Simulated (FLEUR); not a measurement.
The system is ScF3.

```
Sc F
1.0
     4.01245    0.00000    0.00000
     0.00000    4.01245    0.00000
     0.00000    0.00000    4.01245
Sc F
1 3
Direct
  0.00000 0.00000 0.00000
  0.00000 0.00000 0.50000
  0.00000 0.50000 0.00000
  0.50000 0.00000 0.00000
```

Base run:

- Program: FLEUR MaX-R8.1 (later development tree)
- Functional: PBEsol
- Potentials or basis: all-electron
- Basis: FLAPW
- Kmax: 4.61 1/bohr
- k mesh: 7 × 7 × 7
- Occupations: fermi-dirac, width 0.05 eV
- Spin: no spin polarisation

Its results: band gap on the k mesh 6.31 eV, indirect (least direct gap 6.82 eV).

Question: The run is repeated on the same cell with these changes: functional from PBEsol to LDA. What comes out?

Answer: Band gap on the k mesh 6.23 eV, indirect (least direct gap 6.75 eV).

Not every run made on this cell is shown here.

Wall time of the runs with 4 atoms in the input: PBEsol band structure, 61 s on one thread of Intel Xeon Platinum 8488C (Sapphire Rapids); LDA band structure, 2 min on one thread of Arm Neoverse N1. This isn't a like-for-like benchmark. The hosts were shared with other jobs.
